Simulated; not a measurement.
A 5-atom cell of TlO3I (R3m) from a materials database, relaxed with r2SCAN+rVV10: the symmetry is R3m (No. 160, trigonal); conventional cell a = 6.258 Å, c = 7.863 Å, 17.78 Å³ an atom. Tl has 12 O at 2.94–3.49 Å; I has 3 O at 1.82 Å; O has 1 I at 1.82 Å and 4 Tl at 2.94–3.49 Å. The primitive cell holds 5 atoms in 88.89 Å³. (Simulation; spin polarisation is off.)

Computed values: PBE gives a gap of 2.67 eV and PBE0 (25 % exact exchange) 4.38 eV; one over PBE's mean ε∞ is 0.208. HSE06 (4×4×4) gives a least gap of 3.67 eV, direct.

**What is the density?** The cell holds 1 Tl, 1 I, 3 O: M = 1×204.380 + 1×126.904 + 3×15.999 = 379.28 u in V = 88.89 Å³. ρ = 1.66054 × M/V = 1.66054 × 379.28/88.89 = 7.085 g/cm³, for the static r2SCAN+rVV10 lattice.

**Taking the gap as linear in the share of unscreened exchange, estimate the gap of the hybrid whose share is 1/ε∞.** The slope is (4.38 − 2.67)/0.25 = 6.84 eV per unit share, so E_g ≈ 2.67 + 6.84 × 0.208 = 4.09 eV. The run with that share gives 4.08 eV (4×4×4 mesh), -0.01 eV from the straight line.

**At what wavelength does absorption set in by HSE06, excitons left aside?** λ = 1239.84 eV nm/E: 338 nm for the least gap.

Spin-orbit coupling is left out; in compounds of Pb, Bi, Tl or Hg it can lower a gap by up to about 1 eV, split its edges or invert the bands.

The meshes of the hybrids are coarse, so their gaps aren't converged to the digits shown.

Time and hardware: 8 timed runs behind this (inputs of 5 atoms) needed 2.3 to 66 s of wall time each (median 41 s), on 4 threads of Arm Neoverse V2. For example: PBE band structure, 3.5 s; PBE0 single point, 45 s; HSE06 single point, 46 s; r2SCAN+rVV10 relaxation, 55 s. This isn't a like-for-like benchmark. The hosts were shared, and the program was a development build.
